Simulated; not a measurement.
Crystal: LuP.

```
Lu P
1.0
     0.00000    2.76186    2.76186
     2.76186    0.00000    2.76186
     2.76186    2.76186    0.00000
Lu P
1 1
Direct
  0.00000 0.00000 0.00000
  0.50000 0.50000 0.50000
```

The cell comes from a database or a generator and needn't be the stable form of this composition.

| Item | Value |
| --- | --- |
| Program | unnamed code |
| Task | single point |
| Functional | PBE |
| Potentials or basis | built-in PAW |
| Cutoff | 420 eV (not typed: the program's choice for these potentials) |
| k mesh | 8 × 8 × 8 |
| Occupations | fermi-dirac, width 0.05 eV |
| Spin | no spin polarisation |

On this cell: pressure 0.1 GPa; largest force zero by symmetry; band gap on the k mesh none (metal or under the smearing width).

The same run follows on a disturbed copy (atoms moved at random, drawn with an rms of 0.05 Å):

```
CELL_PARAMETERS angstrom
0.00000 2.76186 2.76186
2.76186 0.00000 2.76186
2.76186 2.76186 0.00000
ATOMIC_POSITIONS crystal
Lu 0.98009 0.00354 0.01725
P 0.48992 0.50097 0.49675
```

Question: What changes?

Answer: The energy (extrapolated to zero smearing) moves by +7.8 meV/atom; pressure 0.3 GPa; largest force 0.422 eV/Å; band gap on the k mesh none (metal or under the smearing width).

Forces in eV/Å, atoms in the order of the input:
```
Lu  -0.369 -0.169  0.115
P    0.369  0.169 -0.115
```

Stress tensor (GPa, compression positive):
```
 0.58 -0.08  0.05
-0.08  0.17  0.02
 0.05  0.02  0.11
```

Of two timed runs behind this (PBE single point; inputs of 2 atoms), the shorter needed 1.9 s of wall time and the longer 14 s, on one thread of Intel Xeon at 2.3 GHz. Launch command: `dft run input.yaml --threads 1 --pin off --max-ram 3584MiB --backend cpu --events-out ev --progress --plain --runs-dir out`. The hosts were shared, and the program was a development build.
